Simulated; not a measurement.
An input and the part of its output that reports the observables at the nuclei.

The cell is a Materials Project structure (computed, not necessarily an observed phase), atoms as given.

```yaml
crystal:
  lattice:
    - [4.2275790026, 2.4407938752, 7.8701986601]
    - [-4.2275790026, 2.4407938752, 7.8701986601]
    - [0.0, -4.8815877504, 7.8701986601]
  atoms:
    - { symbol: K, position: [0.0, 0.0, 0.0] }
    - { symbol: Rb, position: [0.5, 0.5, 0.5] }
    - { symbol: Ti, position: [0.650337, 0.650337, 0.650337] }
    - { symbol: Ti, position: [0.150172, 0.150172, 0.150172] }
    - { symbol: Ti, position: [0.349663, 0.349663, 0.349663] }
    - { symbol: Ti, position: [0.849828, 0.849828, 0.849828] }
    - { symbol: P, position: [0.468738, 0.750139, 0.030897] }
    - { symbol: P, position: [0.750139, 0.030897, 0.468738] }
    - { symbol: P, position: [0.030897, 0.468738, 0.750139] }
    - { symbol: P, position: [0.249861, 0.969103, 0.531262] }
    - { symbol: P, position: [0.969103, 0.531262, 0.249861] }
    - { symbol: P, position: [0.531262, 0.249861, 0.969103] }
    - { symbol: O, position: [0.012145, 0.649858, 0.74274] }
    - { symbol: O, position: [0.649858, 0.74274, 0.012145] }
    - { symbol: O, position: [0.74274, 0.012145, 0.649858] }
    - { symbol: O, position: [0.150369, 0.512134, 0.242384] }
    - { symbol: O, position: [0.512134, 0.242384, 0.150369] }
    - { symbol: O, position: [0.242384, 0.150369, 0.512134] }
    - { symbol: O, position: [0.987855, 0.350142, 0.25726] }
    - { symbol: O, position: [0.350142, 0.25726, 0.987855] }
    - { symbol: O, position: [0.25726, 0.987855, 0.350142] }
    - { symbol: O, position: [0.849631, 0.487866, 0.757616] }
    - { symbol: O, position: [0.487866, 0.757616, 0.849631] }
    - { symbol: O, position: [0.757616, 0.849631, 0.487866] }
    - { symbol: O, position: [0.200187, 0.430311, 0.568516] }
    - { symbol: O, position: [0.430311, 0.568516, 0.200187] }
    - { symbol: O, position: [0.568516, 0.200187, 0.430311] }
    - { symbol: O, position: [0.930687, 0.701479, 0.068567] }
    - { symbol: O, position: [0.701479, 0.068567, 0.930687] }
    - { symbol: O, position: [0.068567, 0.930687, 0.701479] }
    - { symbol: O, position: [0.799813, 0.569689, 0.431484] }
    - { symbol: O, position: [0.569689, 0.431484, 0.799813] }
    - { symbol: O, position: [0.431484, 0.799813, 0.569689] }
    - { symbol: O, position: [0.069313, 0.298521, 0.931433] }
    - { symbol: O, position: [0.298521, 0.931433, 0.069313] }
    - { symbol: O, position: [0.931433, 0.069313, 0.298521] }
kpoints:
  mp_grid: { grid: [3, 3, 3] }
scf:
  occupations: { method: fermi_dirac, width: 0.02 }
hamiltonian:
  xc: pbe
  pseudopotentials: { kind: paw }
output:
  forces: true
  stress: true
  populations: true
  efg:
    quadrupole_moments_barn: { K: 0.0603, Rb: 0.1335, Ti: 0.247, O: -0.02558 }
    contact_densities: true
```

```sh
dft run input.yaml --threads 1 --pin off --max-ram 2560MiB --backend cpu --events-out ev --progress --plain --runs-dir out
```

Of the output, the block on the nuclei alone is shown; the set-up, the SCF iterations, energies, forces and stress are cut. One atom of each set with nearly equal values is shown.

```
--- PAW observables at the nuclei: V_zz in 10²¹ V/m², potentials from the cell's mean, atoms counted from 1 ---
  atom   1  K  V_zz =    -2.791596   η = 0.0000   by run symmetry: allowed   C_q = -4.0703 MHz
            electrostatic potential = -2065.306188 V   contact ρ = 34766.321733 e/Å³
  atom   2  Rb V_zz =    -8.046633   η = 0.0000   by run symmetry: allowed   C_q = -25.9747 MHz
            electrostatic potential = -5305.736245 V   contact ρ = 361968.995395 e/Å³
  atom   3  Ti V_zz =    -0.482424   η = 0.0000   by run symmetry: allowed   C_q = -2.8812 MHz
            electrostatic potential = -2521.694008 V   contact ρ = 56791.667604 e/Å³
  atom   4  Ti V_zz =    -0.601585   η = 0.0000   by run symmetry: allowed   C_q = -3.5929 MHz
            electrostatic potential = -2521.637391 V   contact ρ = 56791.621834 e/Å³
  atom   7  P  V_zz =    +0.656465   η = 0.9525   by run symmetry: allowed
            electrostatic potential = -1488.231530 V   contact ρ = 16006.959920 e/Å³
  atom  13  O  V_zz =    +9.601701   η = 0.0971   by run symmetry: allowed   C_q = -5.9389 MHz
            electrostatic potential = -619.916337 V   contact ρ = 2156.200184 e/Å³
  atom  16  O  V_zz =    +9.562559   η = 0.1034   by run symmetry: allowed   C_q = -5.9146 MHz
            electrostatic potential = -619.943395 V   contact ρ = 2156.206743 e/Å³
  atom  25  O  V_zz =    +9.962793   η = 0.0759   by run symmetry: allowed   C_q = -6.1622 MHz
            electrostatic potential = -619.962798 V   contact ρ = 2155.802148 e/Å³
  atom  28  O  V_zz =    +9.880074   η = 0.0978   by run symmetry: allowed   C_q = -6.1110 MHz
            electrostatic potential = -619.929881 V   contact ρ = 2155.810051 e/Å³
```

Hardware: 1 thread of Arm Neoverse V2 (aarch64; 8 cores open to the job, memory cap 2.5 GiB, no GPU), a shared host with a load of 0.4 a core. Wall time 61 s, CPU time 61 s, peak memory 1.1 GiB.

Without spin–orbit coupling (the program notes it for Rb) the gradients can shift by some per cent, and by up to a factor of two, as the program warns.
